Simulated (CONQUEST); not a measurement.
## NbRu under changes of volume

One of the cells (16.139 Å³/atom); the others are scaled copies at fixed shape and fractional positions:

```
Ru Nb
1.0
     3.18400    0.00000    0.00000
     0.00000    3.18400    0.00000
     0.00000    0.00000    3.18400
Ru Nb
1 1
Direct
  0.50000 0.50000 0.50000
  0.00000 0.00000 0.00000
```

```yaml
Program: CONQUEST 1.3
Functional: PBE
Potentials_or_basis: PseudoDojo NC PBE, DZP, grid of 32 × 32 × 32 points
k_mesh: 7 × 7 × 7
Occupations: fermi-dirac, width 0.05 eV
Spin: no spin polarisation
```

```tsv
volume (Å³/atom)	energy over the lowest point (meV/atom)	pressure (GPa)
15.171	45.06	16.2
15.494	18.57	10.6
15.817	3.30	4.3
16.139	0.00	-0.3
16.462	4.85	-4.4
16.785	19.47	-9.2
17.108	?	?
```

**Question.** What does the run at 17.108 Å³/atom give?

**Answer.** Energy over the lowest point 41.04 meV/atom; pressure -12.0 GPa.

Worked out: A Birch-Murnaghan fit of order 3 (a polynomial in V^(-2/3)) to the other rows has its minimum at 16.11 Å³/atom with B0 = V·E''(V) = 241 GPa and B' = 4.1. It gives 41.59 meV/atom at 17.108 Å³/atom, against the run's 41.04, and -dE/dV = -12.8 GPa, against -12.0.

Energies are extrapolated to zero smearing.

Caveats: the basis of atomic orbitals isn't converged, which shifts pressures, moduli and gaps.

Timing: 7 timed runs behind this (PBE equation of state) took 70 to 89 s of wall time each (median 78 s), on one thread of Intel Xeon Platinum 8488C (Sapphire Rapids). Launch command: `Conquest`. The hosts were shared with other jobs.
